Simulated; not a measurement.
CaCo2As2 (space group I4/mmm) relaxed with several functionals (plane waves to 420 eV, scalar-relativistic PAW, no spin-orbit coupling, symmetry kept). The database cell has 16.22 Å³/atom; its temperature or method isn't stated, so the comparison with it is no error of the functional. Collinear spin.

```csv
functional,conventional cell,V (Å³/atom),against the database cell (%),gap on mesh (eV),largest moment (μB)
PBE,"a = 4.015 Å, b = 4.015 Å, c = 10.257 Å, α = 90.00°, β = 90.00°, γ = 90.00°",16.53,1.9,0.00,0.66
LDA,"a = 3.897 Å, b = 3.897 Å, c = 10.002 Å, α = 90.00°, β = 90.00°, γ = 90.00°",15.19,-6.3,0.00,0.53
PBE+D3(BJ),"a = 3.960 Å, b = 3.960 Å, c = 10.039 Å, α = 90.00°, β = 90.00°, γ = 90.00°",15.74,-3.0,0.00,0.62
```

Time and hardware: 3 of the runs behind this (inputs of 5 atoms) needed 4.4 to 7.3 min of wall time each, on 2 threads of Arm Neoverse V1. The hosts were shared, so the times are rough. The program was a development build.
